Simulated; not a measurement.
Crystal: CrSBr.

```xyz
6
Lattice="3.5405 0.0000 0.0000 0.0000 4.7555 0.0000 0.0000 0.0000 8.3940" Properties=species:S:1:pos:R:3 pbc="T T T"
Br    1.7702    2.3777    2.8040
Br    0.0000    0.0000    5.5901
Cr    0.0000    2.3777    1.0178
Cr    1.7702    0.0000    7.3762
S     0.0000    0.0000    0.5918
S     1.7702    2.3777    7.8023
```

The cell is a database's computed one.

Base run:

```yaml
Program: an electronic-structure code
Functional: BLYP
Potentials_or_basis: built-in PAW
Cutoff: "420 eV (not typed: the program's choice for these potentials)"
k_mesh: 8 × 6 × 3
Occupations: fermi-dirac, width 0.05 eV
Spin: collinear spin, ferromagnetic start
Starting_moments: "[0.0, 0.0, 3.0, 3.0, 0.0, 0.0] μB"
```

Its results: band gap on the k mesh 0.50 eV, direct; pressure 3.8 GPa; net moment 6.00 μB per cell; site moments Br +0.02; Cr +2.69; S -0.07 μB; largest force 0.344 eV/Å.

The run is repeated on the same cell with these changes: functional from BLYP to r2SCAN; cutoff from 420 eV (not typed: the program's choice for these potentials) to 500 eV (not typed: the program's choice for these potentials). What comes out?

Band gap on the k mesh 1.01 eV, indirect (least direct gap 1.02 eV); pressure 0.0 GPa; net moment 6.00 μB per cell; site moments Br -0.00; Cr +2.79; S -0.12 μB; largest force 0.007 eV/Å.

r2SCAN gives the wider gap, since meta-GGAs in the generalised Kohn-Sham scheme recover part of the derivative discontinuity.

Caveats: only a ferromagnetic start was run, and an antiferromagnetic order may lie lower in energy; the PAW data sets come from PBE, with cores solved anew for the run's functional, which leaves a small shift of forces and pressure; the magnetic or orbital state may not be the lowest (some runs).

Wall-clock times with 6 atoms in the input: BLYP band structure, 19 s on 2 threads of AMD EPYC 9R45 (Zen 5); r2SCAN band structure, 63 s on 2 threads of Intel Xeon 6975P-C (Granite Rapids). Launch command: `dft run input.yaml --threads 2 --pin off --max-ram 5632MiB --backend cpu --events-out ev --progress --plain --runs-dir out`. This isn't a like-for-like benchmark. The hosts were shared, and the program was a development build.
